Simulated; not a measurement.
Fe2As:

```xyz
6
Lattice="3.6270 0.0000 0.0000 0.0000 3.6270 0.0000 0.0000 0.0000 5.9730" Properties=species:S:1:pos:R:3 pbc="T T T"
As    1.8135    0.0000    1.5828
As    0.0000    1.8135    4.3902
Fe    1.8135    0.0000    4.0019
Fe    0.0000    1.8135    1.9711
Fe    1.8135    1.8135    0.0000
Fe    0.0000    0.0000    0.0000
```

```yaml
Program: an electronic-structure code
Task: single point
Functional: PBEsol
Potentials_or_basis: built-in PAW
Cutoff: "420 eV (not typed: the program's choice for these potentials)"
k_mesh: 7 × 7 × 5
Occupations: fermi-dirac, width 0.05 eV
Spin: collinear spin, ferromagnetic start
Starting_moments: "[0.0, 0.0, 3.0, 3.0, 3.0, 3.0] μB"
```

On this cell: pressure -11.4 GPa; largest force 0.319 eV/Å; net moment 6.60 μB per cell; site moments As -0.05; Fe +2.31, +1.05 μB; band gap on the k mesh none (metal or under the smearing width).

The same run follows on a disturbed copy (atoms moved at random, drawn with an rms of 0.05 Å):

```
CELL_PARAMETERS angstrom
3.62700 0.00000 0.00000
0.00000 3.62700 0.00000
0.00000 0.00000 5.97300
ATOMIC_POSITIONS crystal
As 0.50361 0.99877 0.26877
As 0.00960 0.50638 0.73769
Fe 0.49000 0.98094 0.66859
Fe 0.00708 0.49351 0.32834
Fe 0.49850 0.48825 0.99625
Fe 0.00014 0.00211 0.00164
```

**Question.** What does the disturbed cell give?

**Answer.** The energy (extrapolated to zero smearing) moves by +7.4 meV/atom; pressure -11.1 GPa; largest force 0.555 eV/Å; net moment 6.61 μB per cell; site moments As -0.05; Fe +2.27, +2.32, +1.07 μB; band gap on the k mesh none (metal or under the smearing width).

Forces in eV/Å, atoms in the order of the input:
```
As  -0.026 -0.218 -0.499
As  -0.415 -0.319 -0.125
Fe   0.234  0.234  0.436
Fe  -0.067  0.061 -0.189
Fe   0.293  0.348  0.317
Fe  -0.018 -0.106  0.059
```

Stress tensor (GPa, compression positive):
```
 -9.66   0.23   0.05
  0.23  -9.87  -0.51
  0.05  -0.51 -13.71
```

Caveats: only a ferromagnetic start was run, and an antiferromagnetic order may lie lower in energy; the PAW data sets come from PBE, with cores solved anew for the run's functional, which leaves a small shift of forces and pressure.

Time and hardware: of two timed runs behind this (PBEsol single point; inputs of 6 atoms), the shorter needed 9.8 s of wall time and the longer 72 s, on 2 threads of Intel Xeon 6975P-C (Granite Rapids). Launch command: `dft run input.yaml --threads 2 --pin off --max-ram 5632MiB --backend cpu --events-out ev --progress --plain --runs-dir out`. The hosts were shared with other jobs. The program was a development build.
